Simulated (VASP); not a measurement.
The system is FeSi2 (Linzhiite).

```
CELL_PARAMETERS angstrom
2.68400 0.00000 0.00000
0.00000 2.68400 0.00000
0.00000 0.00000 5.12800
ATOMIC_POSITIONS crystal
Fe 0.00000 0.00000 0.00000
Si 0.50000 0.50000 0.27000
Si 0.50000 0.50000 0.73000
```

| Item | Value |
| --- | --- |
| Program | VASP 6.6.1 |
| Task | relaxation of cell and atoms |
| Functional | PBE |
| Potentials or basis | VASP PAW PBE potentials, release 64 (Fe, Si) |
| Cutoff | 600 eV |
| k mesh | 14 × 14 × 8 |
| Occupations | methfessel-paxton, width 0.1 eV |
| Spin | no spin polarisation |

At the start: pressure 3.6 GPa; volume 12.31 Å³/atom.

Where does the relaxation end?

Over 5 steps the energy falls by 4.6 meV/atom and the volume is 12.52 Å³/atom (+1.6 %); space group P4/mmm (No. 123, to 0.05 Å).

The path:
```
step  energy change (eV)  largest force (eV/Å)  pressure (GPa)  volume (Å³)
   1              0.0000                0.4989            3.60        36.94
   2              0.0046                0.4409           -4.49        38.44
   3             -0.0135                0.0527           -0.33        37.62
   4             -0.0137                0.0248            0.14        37.51
   5             -0.0137                0.0003           -0.01        37.55
```

Final structure:
```
CELL_PARAMETERS angstrom
2.70303 0.00000 0.00000
0.00000 2.70303 0.00000
0.00000 0.00000 5.13872
ATOMIC_POSITIONS crystal
Fe 0.00000 0.00000 0.00000
Si 0.50000 0.50000 0.27250
Si 0.50000 0.50000 0.72750
```

Time and hardware: the PBE cell relaxation behind this (3 atoms in its input) took 2.8 min (wall time) on one MPI rank of Intel Xeon Platinum 8488C (Sapphire Rapids). The command was `mpirun -np 1 vasp_std > vasp.out`. The host was shared, so the time is rough.
